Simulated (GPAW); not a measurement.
The system is Ge.

```xyz
2
Lattice="-2.5745 2.5745 1.3974 2.5745 -2.5745 1.3974 2.5745 2.5745 -1.3974" Properties=species:S:1:pos:R:3 pbc="T T T"
Ge    0.0000    0.0000    1.3974
Ge    2.5745    0.0000    0.6987
```

This isn't the form of Ge at room conditions, which is diamond.

```yaml
Program: GPAW 26.7.0
Task: relaxation of cell and atoms
Functional: PBE
Dispersion: D3(BJ)
Potentials_or_basis: GPAW PAW data sets (gpaw-data 1.2.1)
Cutoff: 600 eV
Basis: pw
k_mesh: 8 × 8 × 8
Occupations: fermi-dirac, width 0.05 eV
Spin: no spin polarisation
```

At the start: pressure -0.2 GPa; volume 18.52 Å³/atom.

Problem. How do energy, volume and symmetry change on relaxing?

Solution. Over 7 steps the energy falls by 7.4 meV/atom; space group I4_1/amd (No. 141, to 0.05 Å).

The path:
```csv
step,energy change (eV),largest force (eV/Å),pressure (GPa),volume (Å³)
1,0.0000,0.0000,-0.20,37.05
2,-0.0026,0.0000,-0.16,37.03
3,-0.0122,0.0000,0.21,36.91
4,-0.0143,0.0000,0.34,36.88
5,-0.0145,0.0000,0.31,36.91
6,-0.0146,0.0000,0.23,36.95
7,-0.0148,0.0000,0.00,37.06
```

Final structure:
```cif
data_structure
_symmetry_space_group_name_H-M 'P 1'
_symmetry_Int_Tables_number 1
_cell_length_a 3.8621
_cell_length_b 3.8621
_cell_length_c 3.8621
_cell_angle_alpha 98.041
_cell_angle_beta 98.041
_cell_angle_gamma 136.073
_cell_volume 37.06
loop_
_atom_site_label
_atom_site_type_symbol
_atom_site_fract_x
_atom_site_fract_y
_atom_site_fract_z
_atom_site_occupancy
Ge1 Ge 0.50000 0.50000 0.00000 1
Ge2 Ge 0.25000 0.75000 0.50000 1
```

Caveat: the real-space grid changes only in steps as the cell moves; pairwise dispersion overbinds metals, which lowers pressure and volume.

The PBE+D3(BJ) cell relaxation behind this (2 atoms in its input) took 94 s (wall time) on one thread of Arm Neoverse V1. The host was shared, so the time is rough.
